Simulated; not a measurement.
**Property card for ZnCdSe₂**

These are results of DFT PBE, scalar-relativistic, plane waves, PAW, not measurements.

Cutoff 420 eV; k points 9×9×9 on the computed 4-atom cell (Γ-centred); Gaussian smearing, width 0.02 eV; no spin polarisation.

The structure is relaxed at this level of theory with its symmetry kept. Whether it is the stable form of this composition wasn't checked.

```cif
data_structure
_symmetry_space_group_name_H-M 'R3m:H'
_symmetry_Int_Tables_number 160
_cell_length_a 4.2081
_cell_length_b 4.2081
_cell_length_c 20.7856
_cell_angle_alpha 90.000
_cell_angle_beta 90.000
_cell_angle_gamma 120.000
_cell_volume 318.75
loop_
_atom_site_label
_atom_site_type_symbol
_atom_site_symmetry_multiplicity
_atom_site_Wyckoff_symbol
_atom_site_fract_x
_atom_site_fract_y
_atom_site_fract_z
_atom_site_occupancy
Zn1 Zn 3 a 0.33333 0.66667 0.16701 1
Cd1 Cd 3 a 0.66667 0.33333 0.33175 1
Se1 Se 3 a 0.66667 0.33333 0.20325 1
Se2 Se 3 a 0.33333 0.66667 0.04799 1
```

| Property | Result |
| --- | --- |
| Space group | R3m (No. 160) |
| Volume per atom | 26.56 Å³ |
| Formation energy from the elements' standard states (uncorrected) | -0.649 eV/atom |
| Kohn–Sham band gap | 0.61 eV |
| Löwdin character of the top 1 eV of the valence band | Se 4p 91 % |
| Löwdin character of the lowest 1 eV of the conduction band | Zn 4s 34 %, Se 4p 26 %, Cd 5s 20 %, Se 4s 17 % |
| Bader charges (e) | Zn (1 in the cell) 0.75, Cd (1 in the cell) 0.71, Se (1 in the cell) -0.74, Se (1 in the cell) -0.72 |

Cost: 1 run of about 1.5 core-minutes, on Intel Xeon 6975P-C (Granite Rapids) (shared hosts).